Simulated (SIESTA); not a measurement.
BW under changes of volume

One of the cells (10.376 Å³/atom); the others are scaled copies at fixed shape and fractional positions:

```
W B
1.0
     1.58091   -4.24112    0.00000
     1.58091    4.24112    0.00000
     0.00000    0.00000    3.09513
W B
2 2
Direct
  0.14461 0.85539 0.25000
  0.85539 0.14461 0.75000
  0.43898 0.56102 0.25000
  0.56102 0.43898 0.75000
```

The cell comes from a database or a generator and needn't be the stable form of this composition.

| Property | Result |
| --- | --- |
| Program | SIESTA 5.4.2 |
| Functional | LDA |
| Potentials or basis | PseudoDojo 0.4 standard (LDA files) |
| Basis | DZP (energy shift 0.003 Ry; two zetas on semicore shells) |
| Grid cutoff | 800 Ry |
| Energy shift | 0.003 Ry |
| k mesh | 9 × 9 × 9 |
| Occupations | fermi-dirac, width 0.05 eV |
| Spin | no spin polarisation |

```csv
volume (Å³/atom),energy over the lowest point (meV/atom),pressure (GPa),largest force (eV/Å)
9.754,22.36,17.6,0.134
9.961,5.59,8.5,0.113
10.169,0.00,0.4,0.094
10.376,4.44,-7.0,0.075
10.584,?,?,?
10.791,39.45,-19.5,0.141
10.999,68.24,-24.8,0.188
```

Q: What does the run at 10.584 Å³/atom give?

A: Energy over the lowest point 17.90 meV/atom; pressure -13.6 GPa; largest force 0.092 eV/Å.

Worked out: A Birch-Murnaghan fit of order 3 (a polynomial in V^(-2/3)) to the other rows has its minimum at 10.18 Å³/atom with B0 = V·E''(V) = 379 GPa and B' = 4.4 at fixed shape and positions, which overstates the stiffness. It gives 17.96 meV/atom at 10.584 Å³/atom, against the run's 17.90, and -dE/dV = -13.6 GPa, against -13.6.

Energies are extrapolated to zero smearing.

Caveats: short orbitals over semicore shells can move pressures by several GPa; the basis of atomic orbitals isn't converged, which shifts pressures, moduli and gaps.

Timing: 7 timed runs behind this (LDA single point; inputs of 4 atoms) took 3.7 to 4.6 min of wall time each (median 4.3 min), on one thread of Intel Xeon 6975P-C (Granite Rapids). Launch command of the longest: `siesta < BW.fdf > BW.out 2>&1`. The hosts were shared with other jobs.
